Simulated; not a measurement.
**CsPbF3: the gap from level to level**

A database entry relaxed whole under PBEsol at zero pressure (Pm-3m, No. 221):

```yaml
crystal:
  lattice:
    - [4.81429, 0.00000, 0.00000]
    - [0.00000, 4.81429, 0.00000]
    - [0.00000, 0.00000, 4.81429]
  atoms:
    - { symbol: Cs, position: [0.50000, 0.50000, 0.50000] }
    - { symbol: Pb, position: [0.00000, 0.00000, 0.00000] }
    - { symbol: F, position: [0.50000, 0.00000, 0.00000] }
    - { symbol: F, position: [0.00000, 0.50000, 0.00000] }
    - { symbol: F, position: [0.00000, 0.00000, 0.50000] }
```

Its volume is 22.32 Å³ an atom, +2.5 % against the entry's 21.77, a cell as deposited in COD (2001).

Single points on this cell with plane-wave PAW DFT (hybrids 420 eV; fermi-dirac occupations of width 0.020 eV; no moments): HSE06 on a 6×6×6 Γ-centred mesh; PBE0 on a 6×6×6 Γ-centred mesh. A PBEsol run on the same cell placed the band edges, to judge whether these meshes hold them.

Q: How do gap, pressure and charges move from level to level?

A: The runs give:

```
level  gap (eV), or kind  pressure (GPa)  Bader charge of Cs (e)  Bader charge of Pb (e)  Bader charge of F (e)
HSE06               3.76             1.5                   +0.93                   +1.61                  -0.85
 PBE0               4.44             1.4                   +0.93                   +1.61                  -0.85
```

PBE0 keeps its exact exchange at long range, where HSE06 screens it, and its gap is wider by 0.68 eV on their common mesh. Under PBEsol spin-orbit coupling moves the gap by -1.09 eV, which both lack.

Caveats: the relaxation kept the start's symmetry; HSE06 is read on its mesh and at the zone's corners, PBE0 on its mesh alone; hybrid pressures are good to a few tenths of a GPa; pressure is positive in compression.

Timing: 5 timed runs behind this (inputs of 5 atoms) needed 12 s to 5.2 min of wall time each (median 69 s), on 2 threads of Arm Neoverse V1. Launch command: `dft run input.yaml --threads 2 --pin off --max-ram 5632MiB --backend cpu --events-out ev --progress --plain --runs-dir out`. The hosts were shared, and the program was a development build.
